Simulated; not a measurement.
# La₂Zr₂O₇: field gradients at two levels of theory

Cell: a measured structure from the Crystallography Open Database (COD), its atoms then relaxed with PBE in this cell.

```
La Zr O
1.0
     0.00000    5.39300    5.39300
     5.39300    0.00000    5.39300
     5.39300    5.39300    0.00000
La Zr O
4 4 14
Cartesian
  1.3482 1.3482 1.3482
  1.3482 4.0447 4.0447
  4.0447 4.0447 1.3482
  4.0447 1.3482 4.0447
  6.7413 6.7413 6.7413
  6.7412 4.0447 4.0447
  4.0447 4.0447 6.7413
  4.0447 6.7412 4.0447
  3.1556 5.3930 5.3930
  8.0895 5.8521 8.0895
  7.6304 5.3930 5.3930
  8.0895 10.3269 8.0895
  5.3930 3.1556 5.3930
  8.0895 8.0895 5.8521
  5.3930 7.6304 5.3930
  8.0895 8.0895 10.3269
  10.3269 8.0895 8.0895
  5.3930 5.3930 3.1556
  5.8521 8.0895 8.0895
  5.3930 5.3930 7.6304
  0.0000 0.0000 0.0000
  2.6965 2.6965 2.6965
```

Atom numbers follow the list; atoms alike are taken as one site, whose name carries the number of the first.

First run. The numbers come from a DFT calculation (PBE, plane waves and PAW, scalar-relativistic, 420 eV cutoff, Γ-centred 4×4×4 k-points, Fermi–Dirac smearing 0.02 eV).

| site | atom | V_zz (10²¹ V/m²) | η |
| --- | --- | --- | --- |
| La | 1 | -15.73 | 0.00 |
| Zr | 5 | 11.75 | 0.00 |
| O9 | 9 | 1.91 | 0.90 |

Second run. The same atoms and settings, except that spin–orbit coupling is included (fully relativistic PAW files).

Q: What does the second run give?

A: 

```json
{"site": "La", "atom": "1", "V_zz": "-15.82", "η": "0.00", "change of V_zz": "-0.09"}
{"site": "Zr", "atom": "5", "V_zz": "11.75", "η": "0.00", "change of V_zz": "0.00"}
{"site": "O9", "atom": "9", "V_zz": "1.91", "η": "0.90", "change of V_zz": "0.00"}
```

The largest change of V_zz is on La, from -15.73 to -15.82. In per cent, |V_zz| changes by +1 on La, 0 on Zr, 0 on O (all sites that start above 0.5). Sites without a gradient aren't listed.

Timing: of two timed runs behind this (inputs of 22 atoms), the shorter took 1.8 min of wall time and the longer 7.6 min, on one thread of Arm Neoverse V1. Launch command: `dft run input.yaml --threads 1 --pin off --max-ram 3072MiB --backend cpu --events-out ev --progress --plain --runs-dir out`. The hosts were shared, and the program was a development build.
